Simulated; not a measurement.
AlNi₂: clamped-ion strain scan

Level of theory: DFT PBEsol, scalar-relativistic, plane waves, PAW. Cutoff 420 eV, Γ-centred 12×12×10 k-points, Gaussian smearing of 0.15 eV. No spin polarisation. A magnetic state may lie lower. Energies are free energies at this smearing, counted from the undisturbed cell; pressure is positive in compression.

Reference structure (relaxed at this level; it needn't be the usual structure):

```xyz
6
Lattice="3.9749 0.0000 0.0000 -1.9874 3.4424 0.0000 0.0000 0.0000 4.9060" Properties=species:S:1:pos:R:3 pbc="T T T"
Al    0.0000    2.2949    0.9448
Al    1.9874    1.1475    3.9612
Ni    0.0000    2.2949    3.3731
Ni    1.9874    1.1475    1.5330
Ni    0.0000    0.0000    2.4530
Ni    0.0000    0.0000    0.0000
```

The cell is strained by ε times the Voigt pattern (1, -1, 0, 0, 0, 0) (xx, yy, zz, yz, xz, xy; engineering shear) with fractional coordinates fixed. The cell is metallic on the mesh throughout.

```tsv
ε	ΔE (meV/atom)	stress summed along the pattern (GPa, tension positive)	pressure (GPa)
-0.1000	110.6	-26.35	5.5
-0.0500	31.0	-16.67	1.5
0.0000	0.0	0.00	0.0
0.0250	9.0	10.53	0.4
0.0750	89.7	36.26	4.1
```

Timing: 5 of the runs behind this (PBEsol single point; inputs of 6 atoms) took 23 to 59 s of wall time each (median 58 s), on one thread of Arm Neoverse V2. Launch command: `dft run input.yaml --threads 1 --pin off --max-ram 2560MiB --backend cpu --events-out ev --progress --plain --runs-dir out`. The hosts were shared with other jobs. The program was a development build.
